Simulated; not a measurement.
# CsCl: moving Cl off its site

CsCl, Fm-3m, a = 7.014 Å. This isn't the usual stable structure of the compound. The program: r2SCAN, PAW, 500 eV, Γ-centred 4×4×4 mesh on 8 atoms, Gaussian smearing 0.05 eV; no spin polarisation.

```
Cs Cl
1.0
     7.01388    0.00000    0.00000
     0.00000   -7.01388    0.00000
     0.00000    0.00000   -7.01388
Cs Cl
4 4
Direct
  0.00000 0.00000 0.00000
  0.50000 0.50000 0.00000
  0.50000 0.00000 0.50000
  0.00000 0.50000 0.50000
  0.50000 0.00000 0.00000
  0.00000 0.50000 0.00000
  0.00000 0.00000 0.50000
  0.50000 0.50000 0.50000
```

Atom 5 (Cl) moves by x along the unit vector (1.000, 0.000, 0.000), with its periodic images; all else is held. y is the free energy of the cell over the start, F the force along the path summed over the moved atoms. Symmetry makes y even in x.

```tsv
x (Å)	y (meV)	F (eV/Å)
-0.2000	?	?
-0.0667	2.56	0.08
0.0000	0.00	0.00
0.0333	0.64	-0.04
0.1000	5.79	-0.12
0.1333	10.39	-0.16
0.1667	16.45	-0.20
```

Problem. Fit y = c2 x² + c4 x⁴ to the energies of the other rows, give the force constant, and predict energy and force of the missing row.

Solution. Least squares on the rows shown. y = 571.94 x² + 720.40 x⁴. The force constant is 2 c2 = 1.14 eV/Å² (for all images moving together, not for a lone atom). The force −dy/dx at the missing row is 0.25 eV/Å (computed 0.25). At x = -0.2000 the fit asked for gives 24.03 meV. The run gave 24.03 meV, the same to the digits shown.

Timing: 7 of the runs behind this (r2SCAN single point; inputs of 8 atoms) took 26 to 50 s of wall time each (median 50 s), on one thread (processor not recorded). The program was a development build.
